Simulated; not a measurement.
# SrNbO3: do energies and stresses tell the same story?

Method: DFT PBE, scalar-relativistic, plane waves, PAW.

Cutoff 420 eV; k points 10×10×10 on the computed 5-atom cell (Γ-centred); Gaussian smearing, width 0.10 eV; no spin polarisation.

Relaxed cell: Pm-3m, a = 4.062 Å, b = 4.062 Å, c = 4.062 Å, α = 90.00°, β = 90.00°, γ = 90.00°, 5 atoms in the primitive cell. Whether it is the stable form of this composition wasn't checked.

Energies at zero smearing and pressures from the stress tensor, at volumes with shape and atoms relaxed:
```csv
V (Å³/atom),E − E(first) (meV/atom),P (GPa)
11.796,0.00,29.31
12.199,-61.61,20.08
12.601,-101.88,12.26
13.003,-124.00,5.61
13.405,-130.74,-0.03
13.807,-124.44,-4.83
14.209,-106.99,-8.90
14.745,-69.32,-13.39
```

Problem. Check P = −dE/dV between neighbouring volumes, and get the bulk modulus from the pressures alone.

Solution. With 1 eV/Å³ = 160.2 GPa:
```
middle V (Å³/atom)  −ΔE/ΔV (GPa) mean P (GPa)
            11.997        24.545        24.698
            12.400        16.046        16.171
            12.802         8.811         8.935
            13.204         2.687         2.789
            13.606        -2.512        -2.433
            14.008        -6.953        -6.868
            14.477       -11.255       -11.148
```

The two differ by 0.15 GPa at most. The mean of two end pressures misses the average over a step by about ΔV² P″/12, up to 0.12 GPa here; with that taken off 0.03 GPa remains. The stress is the derivative of the free energy, not of the energy at zero smearing, and with free energies 0.01 GPa remains. Around V = 13.405 Å³/atom, the two neighbours give B = −V ΔP/ΔV = 13.405 × 10.44 / 0.804 = 174.0 GPa, against B0 = 173.4 GPa from the Birch–Murnaghan fit of the energies.

Spin polarisation was left out, and a magnetic state may lie lower.

Symmetry holds off the tilts and polar distortions that many cubic perovskites undergo.

Wall-clock times with 5 atoms in the input, where recorded: PBE single point (8 runs), 4.2 to 48 s each; PBE cell relaxation, 20 s. They ran on one thread of Arm Neoverse V2. Launch command: `dft run input.yaml --threads 1 --pin off --max-ram 2560MiB --backend cpu --events-out ev --progress --plain --runs-dir out`. The times give a sense of scale, and aren't a controlled comparison. The hosts were shared, so the times are rough. The program was a development build.
